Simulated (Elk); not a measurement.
# Density of states of Ti

```yaml
crystal:
  lattice:
    - [4.56737, 0.00000, 0.00000]
    - [-2.28369, 3.95546, 0.00000]
    - [0.00000, 0.00000, 2.82624]
  atoms:
    - { symbol: Ti, position: [0.00000, 0.00000, 0.00000] }
    - { symbol: Ti, position: [0.33333, 0.66667, 0.50000] }
    - { symbol: Ti, position: [0.66667, 0.33333, 0.50000] }
```

Structure from Materials Project entry mp-72 (possibly hypothetical), not relaxed further.

Level of theory: DFT, PBE, all-electron APW+lo, Dirac cores, scalar-relativistic bands (Elk 11.2.3 with local patches).

The runs use a Γ-centred 8×8×12 k mesh, Fermi–Dirac smearing of 0.0544 eV, R·Kmax = 8 on the mean sphere radius, lmax = 10, no spin polarisation; no run of a second program bears this one out, and levels, gaps and moments can depend on Elk's basis and start.

States per eV and cell, averaged over 0.4 eV, from -5.9 to 3.9 eV, with energies (bin centres) from the Fermi level; empty bins are left out. The partial columns, the largest 3 alone, are parts inside the muffin-tin spheres by angular momentum, or the part between the spheres (interstitial), summed over atoms of an element.

| E (eV) | total | Ti d | interstitial | Ti p |
| --- | --- | --- | --- | --- |
| -5.8 | 0.11 | 0.00 | 0.08 | 0.00 |
| -5.4 | 0.22 | 0.00 | 0.15 | 0.01 |
| -5.0 | 0.30 | 0.00 | 0.21 | 0.01 |
| -4.7 | 0.39 | 0.01 | 0.26 | 0.02 |
| -4.3 | 0.51 | 0.02 | 0.34 | 0.03 |
| -3.9 | 0.67 | 0.04 | 0.44 | 0.04 |
| -3.5 | 0.73 | 0.07 | 0.46 | 0.05 |
| -3.1 | 1.05 | 0.17 | 0.63 | 0.07 |
| -2.7 | 2.04 | 0.59 | 1.09 | 0.10 |
| -2.3 | 2.73 | 1.02 | 1.33 | 0.12 |
| -2.0 | 3.58 | 1.64 | 1.59 | 0.15 |
| -1.6 | 3.88 | 2.01 | 1.60 | 0.17 |
| -1.2 | 4.13 | 2.37 | 1.53 | 0.18 |
| -0.8 | 5.32 | 3.07 | 1.92 | 0.29 |
| -0.4 | 4.08 | 2.42 | 1.40 | 0.23 |
| 0.0 | 2.92 | 1.89 | 0.87 | 0.13 |
| 0.4 | 4.83 | 3.34 | 1.26 | 0.16 |
| 0.7 | 5.73 | 4.11 | 1.36 | 0.21 |
| 1.1 | 6.86 | 5.18 | 1.41 | 0.23 |
| 1.5 | 4.28 | 3.38 | 0.76 | 0.11 |
| 1.9 | 2.97 | 2.45 | 0.45 | 0.05 |
| 2.3 | 3.57 | 3.02 | 0.47 | 0.05 |
| 2.7 | 5.19 | 4.52 | 0.57 | 0.05 |
| 3.1 | 6.55 | 5.88 | 0.57 | 0.05 |
| 3.4 | 6.69 | 6.10 | 0.50 | 0.05 |
| 3.8 | 3.99 | 3.58 | 0.33 | 0.07 |

(1) Which of the resolved shells contributes most within 0.3 eV of the Fermi level?

(2) Where is the centre of the filled Ti d states between -15 eV and the top of the filled states?

## Answers

(1) Ti d, with 67 % of all states there; Ti p follows with 4 %.

(2) -1.25 eV from the Fermi level.

Run time: the Elk run behind this (3 atoms in its input) needed 64 s of wall time on one thread of Intel Xeon 6975P-C (Granite Rapids). Command: `OMP_NUM_THREADS=1 elk`. The host was shared, so the time is rough.
